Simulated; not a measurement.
**Cost of a DFT run on CaPd3O4**

```yaml
crystal:
  lattice:
    - [5.76790725, 0.0, 0.0]
    - [0.0, 5.76790725, 0.0]
    - [0.0, 0.0, 5.76790725]
  atoms:
    - { symbol: Ca, position: [0.5, 0.5, 0.5] }
    - { symbol: Ca, position: [0.0, 0.0, 0.0] }
    - { symbol: Pd, position: [0.0, 0.5, 0.25] }
    - { symbol: Pd, position: [0.0, 0.5, 0.75] }
    - { symbol: Pd, position: [0.5, 0.75, 0.0] }
    - { symbol: Pd, position: [0.5, 0.25, 0.0] }
    - { symbol: Pd, position: [0.75, 0.0, 0.5] }
    - { symbol: Pd, position: [0.25, 0.0, 0.5] }
    - { symbol: O, position: [0.25, 0.25, 0.25] }
    - { symbol: O, position: [0.75, 0.25, 0.75] }
    - { symbol: O, position: [0.75, 0.75, 0.25] }
    - { symbol: O, position: [0.25, 0.75, 0.75] }
    - { symbol: O, position: [0.75, 0.75, 0.75] }
    - { symbol: O, position: [0.25, 0.75, 0.25] }
    - { symbol: O, position: [0.25, 0.25, 0.75] }
    - { symbol: O, position: [0.75, 0.25, 0.25] }
kpoints:
  mp_grid: { grid: [4, 4, 4] }
scf:
  occupations: { method: fermi_dirac, width: 0.02 }
hamiltonian:
  xc: pbe
  pseudopotentials: { kind: paw }
output:
  forces: true
  stress: true
  populations: true
  efg:
    quadrupole_moments_barn: { Ca: -0.0408, Pd: 0.66, O: -0.02558 }
    contact_densities: true
```

```sh
dft run input.yaml --threads 1 --pin off --max-ram 2560MiB --backend cpu --events-out ev --progress --plain --runs-dir out
```

It runs on 1 thread of Intel Xeon Platinum 8259CL CPU @ 2.50GHz (Skylake/Cascade Lake) (x86_64; 16 cores open to the job, memory cap 2.5 GiB, no GPU), a shared host with a load of 0.3 a core.

Question: Estimate the wall time and the peak memory.

Answer: About 16 s of wall time (16 s of CPU time) and 0.62 GiB. The run holds 176 valence electrons in 106 bands, about 3743 plane waves a k-point and 10 irreducible k-points, and took 7 SCF iterations. Times on a shared host vary by tens of per cent.
